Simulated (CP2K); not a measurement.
# Ni in CP2K: convergence with rel cutoff ry

Input of the first run (rel cutoff ry 20); the others differ in this setting and in those tied to it:

ni_converge.inp

```
&GLOBAL
  PROJECT ni_converge
  RUN_TYPE ENERGY_FORCE
  PRINT_LEVEL LOW
&END GLOBAL
&FORCE_EVAL
  METHOD QS
  STRESS_TENSOR ANALYTICAL
  &DFT
    BASIS_SET_FILE_NAME BASIS_MOLOPT
    POTENTIAL_FILE_NAME GTH_POTENTIALS
    UKS T
    MULTIPLICITY 3
    &MGRID
      CUTOFF 600
      REL_CUTOFF 20
      NGRIDS 4
    &END MGRID
    &QS
      METHOD GPW
      EPS_DEFAULT 1.0E-9
    &END QS
    &KPOINTS
      SCHEME MONKHORST-PACK 10 10 10
      GAMMA_CENTERED T
      SYMMETRY T
      SYMMETRY_BACKEND SPGLIB
    &END KPOINTS
    &SCF
      SCF_GUESS ATOMIC
      EPS_SCF 1.0E-6
      MAX_SCF 150
      ADDED_MOS 11 13
      CHOLESKY OFF
      EPS_EIGVAL 1.0E-7
      &DIAGONALIZATION ON
        ALGORITHM STANDARD
      &END DIAGONALIZATION
      &MIXING ON
        METHOD BROYDEN_MIXING
        ALPHA 0.2
        BETA 1.5
        NBUFFER 10
      &END MIXING
      &SMEAR ON
        METHOD FERMI_DIRAC
        ELECTRONIC_TEMPERATURE [K] 580.226
      &END SMEAR
    &END SCF
    &XC
      &XC_FUNCTIONAL BLYP
      &END XC_FUNCTIONAL
    &END XC
    &PRINT
      &KPOINTS ON
      &END KPOINTS
      &MULLIKEN ON
      &END MULLIKEN
      &MO ON
        ENERGIES T
        OCCUPATION_NUMBERS T
        &EACH
          QS_SCF 0
        &END EACH
        ADD_LAST NUMERIC
      &END MO
    &END PRINT
  &END DFT
  &SUBSYS
    &CELL
      A 2.4696228749 0.0000000000 0.0000000000
      B 1.2697118817 2.1238164827 0.0000000000
      C 1.2383877761 0.6404467040 2.0003750263
      PERIODIC XYZ
    &END CELL
    &COORD
      SCALED
      Ni  -0.0081330000 0.0017600000 0.0084000000
    &END COORD
    &KIND Ni
      BASIS_SET DZVP-MOLOPT-SR-GTH-q18
      POTENTIAL GTH-BLYP-q18
      MAGNETIZATION 1.0
    &END KIND
    &PRINT
      &ATOMIC_COORDINATES ON
      &END ATOMIC_COORDINATES
      &CELL ON
      &END CELL
    &END PRINT
  &END SUBSYS
  &PRINT
    &FORCES ON
    &END FORCES
    &STRESS_TENSOR ON
    &END STRESS_TENSOR
  &END PRINT
&END FORCE_EVAL
```

Potentials or basis: GTH_POTENTIALS Ni GTH-BLYP-q18; DZVP-MOLOPT-SR-GTH basis.

Command:

```console
$ OMP_NUM_THREADS=1 cp2k.psmp -i ni_converge.inp -o ni_converge.out
```

The cell isn't the ideal one: cell strained at random at fixed volume.

Hardware: 1 thread of Arm Neoverse V2, on a shared host.

Problem. The values tried are 20, 30, 40, 50, 60, 80, 100, loosest first. From which on does the pressure stay within 0.1 GPa of the tightest run that finished?

Solution. From 40 on.

```
rel cutoff ry  energy less the tightest run, at zero smearing (meV/atom)  pressure (GPa)  SCF cycles  CPU time (s)  peak memory (GiB)
           20                                                       7.80           21.76          18           170               0.34
           30                                                       1.23           22.04          18           180               0.34
           40                                                       0.03           22.16          18           180               0.34
           50                                                       0.01           22.16          18           180               0.34
           60                                                       0.00           22.17          18           190               0.34
           80                                                       0.00           22.17          18           210               0.34
          100                                                       0.00           22.17          18           210               0.34
```

Against the tightest run, the energy stays within 1 meV/atom from 40 on. The tightest run that finished is the yardstick and may itself not be fully converged.

Caveat, for the tightest run too: the basis of atomic orbitals isn't converged, which shifts pressures, moduli and gaps.
